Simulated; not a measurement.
**CdPS3: normal modes**

The task, for CdPS3: relax the cell and get the zone-centre phonons.

Program: an electronic-structure code. Level of theory: DFT PBEsol, scalar-relativistic, plane waves, PAW. These are calculated values, not measurements.

## 1. The starting structure

Symmetry: R-3, No. 148, trigonal system. The conventional cell has a = 6.253 Å, b = 6.253 Å, c = 20.201 Å, α = 90.00°, β = 90.00°, γ = 120.00°. Around Cd (site symmetry 3) lie 6 S at 2.73 to 2.74 Å. Around P (site symmetry 3) lie 3 S at 2.03 Å and 1 P at 2.23 Å. S (site symmetry 1) has 1 P at 2.03 Å and 2 Cd at 2.73 to 2.74 Å as nearest neighbours.

As a file:

```cif
data_structure
_symmetry_space_group_name_H-M 'R-3:H'
_symmetry_Int_Tables_number 148
_cell_length_a 6.2534
_cell_length_b 6.2534
_cell_length_c 20.2013
_cell_angle_alpha 90.000
_cell_angle_beta 90.000
_cell_angle_gamma 120.000
_cell_volume 684.13
loop_
_atom_site_label
_atom_site_type_symbol
_atom_site_symmetry_multiplicity
_atom_site_Wyckoff_symbol
_atom_site_fract_x
_atom_site_fract_y
_atom_site_fract_z
_atom_site_occupancy
Cd1 Cd 6 c 0.33333 0.66667 0.33252 1
P1 P 6 c 0.66667 0.33333 0.27803 1
S1 S 18 f 0.66782 0.64490 0.24986 1
```

The structure comes from the Materials Project (structure only).

## 2. Probe: one point at the start

Input file input.yaml:

```yaml
crystal:
  lattice:
    - [3.1266881944, 1.8051942707, 6.7337819678]
    - [-3.1266881944, 1.8051942707, 6.7337819678]
    - [0.0, -3.6103885415, 6.7337819678]
  atoms:
    - { symbol: Cd, position: [0.33414313, 0.33414313, 0.33414313] }
    - { symbol: Cd, position: [0.66585687, 0.66585687, 0.66585687] }
    - { symbol: P, position: [0.05530317, 0.05530317, 0.05530317] }
    - { symbol: P, position: [0.94469683, 0.94469683, 0.94469683] }
    - { symbol: S, position: [0.39504202, 0.77305225, 0.08232026] }
    - { symbol: S, position: [0.77305225, 0.08232026, 0.39504202] }
    - { symbol: S, position: [0.91767974, 0.60495798, 0.22694775] }
    - { symbol: S, position: [0.60495798, 0.22694775, 0.91767974] }
    - { symbol: S, position: [0.22694775, 0.91767974, 0.60495798] }
    - { symbol: S, position: [0.08232026, 0.39504202, 0.77305225] }
basis:
  ecutwfc: 420
kpoints:
  mp_grid: { grid: [6, 6, 6] }
hamiltonian:
  xc: pbesol
scf:
  occupations: { method: gaussian, width: 0.1 }
output:
  forces: true
  stress: true
  eigenvalues: true
```

Run with:

```sh
$ dft run input.yaml --threads 2 --pin off --max-ram 5120MiB --backend cpu --events-out ev --progress --plain --runs-dir out
```

Log, shortened:

```text
[...]
SCF converged after 8 iterations
Free energy (F): -23161.830927 eV
[...]
E sigma→0 (E₀):  -23161.830927 eV
Fermi energy:    6.418072 eV
[...]
--- Forces (eV/Å), atoms counted from 1 ---
  atom   1  Cd    -0.00000000     0.00000000    -0.01026257
  atom   2  Cd     0.00000000    -0.00000000     0.01026257
  atom   3  P      0.00000000     0.00000000    -0.15721225
  atom   4  P     -0.00000000    -0.00000000     0.15721225
  atom   5  S      0.31330944    -0.00673036    -0.02556501
  atom   6  S     -0.16248338    -0.26796876    -0.02556501
  atom   7  S      0.15082606    -0.27469911     0.02556501
  atom   8  S     -0.31330944     0.00673036     0.02556501
[...]
--- Stress (GPa, compression-positive) ---
       -0.574586       0.000000       0.000000
       -0.000000      -0.574586      -0.000000
        0.000000      -0.000000      -0.446941
  P = ⅓ Tr σ = -0.5320 GPa (-5.320 kbar)
--- Band table (eV; the first three rows and the last of 40) ---
[...]
```

Wall time 28 s (2 threads of Intel Xeon Platinum 8259CL at 2.50GHz (Skylake/Cascade Lake), shared host); peak memory 0.86 GiB.

Read-out: pressure -0.5 GPa, largest force 0.31 eV/Å, gap on this mesh 1.67 eV.

[end of part 1 of 3]
